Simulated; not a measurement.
How far is PAW off for RbLaS2?

```yaml
crystal:
  lattice:
    - [2.10504, 1.21535, 7.64333]
    - [-2.10504, 1.21535, 7.64333]
    - [0.00000, -2.43069, 7.64333]
  atoms:
    - { symbol: Rb, position: [0.00000, 0.00000, 0.00000] }
    - { symbol: La, position: [0.50000, 0.50000, 0.50000] }
    - { symbol: S, position: [0.23370, 0.23370, 0.23370] }
    - { symbol: S, position: [0.76630, 0.76630, 0.76630] }
```

Atom numbers follow the list: Rb1, La2, S3, S4.

The geometry is COD entry 4030785, unchecked; take it as a test cell. The listed cell was then made from it by scaling, straining or moving an atom.

No spin–orbit coupling, which matters for the heavy atoms here.

Methods: DFT, LDA, PAW with the program's default frozen-core files, scalar-relativistic; DFT, LDA, all-electron PAW with datasets made for the crystal, scalar-relativistic; DFT, LDA, all-electron LAPW, scalar-relativistic.

For PAW: a Γ-centred 7×7×7 k mesh, Fermi–Dirac smearing of 0.01 eV, cutoff 420 eV, no spin polarisation; the PAW files were made with PBE, and the program remakes their frozen cores for this functional. The crystal-made all-electron datasets (AE datasets) take a cutoff of 300 eV at this cell. LAPW targets a basis error of 0.5 meV/atom. The runs share mesh, smearing and spin set-up. Plane-wave (PAW) pressures include the program's estimate of the Pulay term.

Stress and pressure are positive in compression.

The change that made this cell: equal xx and yy strain of -2 %.

```
             quantity     PAW  AE datasets    LAPW
       pressure (GPa)   -0.91        -0.89   -0.89
      stress xx (GPa)   -0.43        -0.41   -0.41
      stress zz (GPa)   -1.87        -1.86   -1.86
force on S3, z (eV/Å)  -0.068       -0.065  -0.065
        band gap (eV)   2.412        2.412   2.366
```

PAW's pressure differs from the LAPW value by -0.02 GPa.

Time and hardware: 3 timed runs behind this (inputs of 4 atoms) took 10 to 57 s of wall time each, on one thread of Arm Neoverse V2. Launch command: `dft run input.yaml --threads 1 --pin off --max-ram 4096MiB --backend cpu --events-out ev --progress --plain --runs-dir out`. The hosts were shared, and the program was a development build.
